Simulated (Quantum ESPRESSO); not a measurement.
Runs of Quantum ESPRESSO 7.5 on AlP. The structure is cubic, space group F-43m (No. 216). The conventional cell has a = 5.451 Å, b = 5.451 Å, c = 5.451 Å, α = 90.00°, β = 90.00°, γ = 90.00°. P (site symmetry -43m) is surrounded by 4 Al at 2.36 Å. Around Al (site symmetry -43m) lie 4 P at 2.36 Å. 

| level | form of the LDA correlation | gap on the mesh (eV) | pressure (GPa) |
| --- | --- | --- | --- |
| LDA | PZ81 | 1.39 | 0.0 |
| BLYP | - | 1.93 | 0.0 |
| AM05 | - | 1.51 | 0.0 |
| RPBE | - | 1.76 | 0.0 |
| PBEsol | - | (a) | 0.0 |
| HLE16 | - | (b) | 0.0 |

Alike in all rows: task relaxation of cell and atoms; potentials or basis SG15 PBE 1.2; no spin polarisation; cell relaxed to 0.3 kbar; k mesh 8 × 8 × 8; cutoff (eV) 1020; smearing fermi-dirac 0.05 eV.

Q: Estimate the missing entries.

A: (a) 1.44; (b) 2.33.

Caveats: the potentials were made for another functional, which shifts forces and pressure; the potentials were made for a functional far from this one (some runs).

A k mesh can miss the band edges.

Runs at the PBE level aren't shown here.

Run times: 6 timed runs behind this (inputs of 2 atoms) needed 63 to 95 s of wall time each (median 81 s), on one thread of Arm Neoverse V2. Of these: LDA cell relaxation, 63 s; HLE16 cell relaxation, 95 s. The times give a sense of scale, and aren't a controlled comparison. The hosts were shared with other jobs, which can slow a run.
